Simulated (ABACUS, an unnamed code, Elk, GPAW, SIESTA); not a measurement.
# Equation of state of CaO under PBE

Symmetry: Fm-3m, No. 225, cubic system. Conventional cell: a = 4.807 Å, b = 4.807 Å, c = 4.807 Å, α = 90.00°, β = 90.00°, γ = 90.00°. Ca (site symmetry m-3m) is surrounded by 6 O at 2.40 Å. O (site symmetry m-3m) has 6 Ca at 2.40 Å as nearest neighbours.

The cell is a database's computed one, not the measured one.

The cell was scaled at fixed shape and fractions and run with SIESTA, files PseudoDojo sr-pbe-0.4.1-standard, DZP (energy shift 0.003 Ry; two zetas on semicore shells; d shell added on Ca); PBE, k mesh 10 × 10 × 10 on the cell of 2 atoms, fermi-dirac occupations of 0.05 eV, no spin polarisation, no spin-orbit coupling. Energies are those that the program minimises, any entropy of the smearing included.

```tsv
V (Å³/atom)	energy over the lowest row (meV/atom)
13.0524	33.65
13.3301	18.27
13.6078	7.71
13.8855	?
14.1632	0.00
14.4410	1.81
14.7187	6.89
```

Task: Fit the third-order Birch-Murnaghan form, give V0, B0 and B′, and predict the energy left open.

Result: With y = (V0/V)^(2/3), E = E0 + (9 V0 B0/16) [(y - 1)³ B′ + (y - 1)² (6 - 4y)]. Least squares through the rows shown give V0 = 14.1603 Å³/atom, E0 = -0.01 meV, B0 = 107.7 GPa (1 eV/Å³ = 160.218 GPa) and B′ = 4.33, with a largest miss of 0.07 meV, so B0 and B′ are loose. At V = 13.8855 the form with these constants gives 1.85 meV; the run gave 1.79 meV an atom. Other set-ups at this level, from all their volumes (Å³/atom, GPa): ABACUS, PseudoDojo NC SR 0.4.1 PBE standard, plane waves: V0 14.056, B0 105.5; the unnamed code, unnamed-code PAW (earlier soft set): V0 14.092, B0 105.3; Elk, all-electron APW+lo, large basis: V0 14.090, B0 105.2; GPAW, GPAW PAW data sets (gpaw-data 1.2.1): V0 14.174, B0 104.5.

Wall-clock times with 2 atoms in the input: PBE equation of state in the unnamed code, 6.2 s on one thread. The hosts were shared, so the times are rough. The unnamed code was a development build.
